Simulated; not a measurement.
## LiPd under strain

Computed with DFT PBE, scalar-relativistic, plane waves, PAW. Settings: 420 eV cutoff, 18×18×10 k-mesh, Gaussian smearing of 0.10 eV, no spin polarisation.

Starting point, cell and atoms relaxed:

```xyz
2
Lattice="2.7983 0.0000 0.0000 -1.3991 2.4234 0.0000 0.0000 0.0000 4.1624" Properties=species:S:1:pos:R:3 pbc="T T T"
Li    1.3991    0.8078    0.0000
Pd    0.0000    0.0000    2.0812
```

Deformation: biaxial strain in the a-b plane, with the length and tilt of c and the atoms relaxed, all within the symmetry that the strain leaves. Energies are extrapolated to zero smearing.

```tsv
strain (%)	ΔE (meV/atom)	a (Å)	b (Å)	c (Å)
-3.0	19.1	2.714	2.714	4.235
-2.0	8.1	2.742	2.742	4.212
-1.0	2.0	2.770	2.770	4.187
+0.0	0.0	2.798	2.798	4.162
+1.0	1.8	2.826	2.826	4.140
+2.0	6.9	2.854	2.854	4.114
+3.0	14.5	2.882	2.882	4.085
```

(1) What stiffness (1/V) d²E/dε² at zero strain does a cubic fit over all points give?

(2) How does the free axis c answer a small strain?

Answers

(1) A cubic fit gives (1/V) d²E/dε² = 424 GPa at zero strain (twice the biaxial modulus).

(2) Between the innermost points its strain is -0.57 times the applied one.

Wall-clock times with 2 atoms in the input, where recorded: PBE single point, 3.3 s; PBE cell relaxation (6 runs), 8.3 to 13 s each. They ran on one thread (processor not recorded). The times give a sense of scale, and aren't a controlled comparison. The program was a development build.
